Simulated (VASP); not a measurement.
# FeO, self-consistent run: which settings are enough?

FeO, Cm (no. 8), 2 atoms in the cell. PBE; PAW potentials Fe, O (PBE set). VASP 6.6.1. The atoms are moved at random off their ideal places.

Wanted: energy within 1 meV/atom; forces within 0.005 eV/Å; pressure within 0.1 GPa.

POSCAR:
```
FeO
1.0
    0.0000000000      2.1554000000      2.1554000000
    2.1554000000      0.0000000000      2.1554000000
    2.1554000000      2.1554000000      0.0000000000
Fe O
1 1
Direct
   -0.0071560000      0.0048320000     -0.0004070000
    0.4970370000      0.4970260000      0.5014310000
```

## One numerical tag moved

| One numerical tag moved | Energy less reference (meV/atom) | Forces, largest deviation (eV/Å) | Pressure (GPa) | SCF iterations |
|---|---|---|---|---|
| default | 0.0 | 0.0000 | -0.18 | 17 |
| EBREAK = 1e-10 | 0.0 | 0.0000 | -0.18 | 17 |
| NDAV = 2 | 0.0 | 0.0000 | -0.18 | 17 |
| NDAV = 8 | 0.0 | 0.0000 | -0.18 | 17 |
| LASYNC = T | 0.0 | 0.0000 | -0.18 | 17 |
| EBREAK = 0.0001 | 0.0 | 0.0000 | -0.19 | 17 |
| RANDOM_GENERATOR = pcg_32 | 0.0 | 0.0000 | -0.18 | 17 |
| DEPER = 0.6 | 0.0 | 0.0000 | -0.18 | 17 |
| LCORR = F | 0.0 | 0.0001 | -0.16 | 17 |

Chosen: default.

## The input

INCAR:
```
SYSTEM = FeO
PREC = Accurate
ENCUT = 520
EDIFF = 1E-7
ISMEAR = 0
SIGMA = 0.02
LREAL = .FALSE.
LASPH = .TRUE.
ALGO = Normal
NELM = 100
ISIF = 2
LWAVE = .FALSE.
LCHARG = .FALSE.
ISPIN = 2
MAGMOM = 3 0
LORBIT = 11
LMAXMIX = 4
```

KPOINTS:
```
k-points
0
Gamma
  9 9 9
```

Commands:
```
cat potpaw_PBE.64/Fe/POTCAR potpaw_PBE.64/O/POTCAR > POTCAR
mpirun -np 1 vasp_std > vasp.out
```

The chosen input took VASP 6.6.1 63 s on 1 core (Intel Xeon 6975P-C (Granite Rapids)), a shared host.

## An input that fails: LMAXPAW = -1 without LASPH

It runs to its end, but against the unchanged starting input it is off by 903.7 meV/atom in the energy, 0.0129 eV/Å in the forces, 0.78 GPa in the pressure.

Changes against the starting input:
```
- LASPH = True
+ LASPH = False
+ LMAXPAW = -1
```
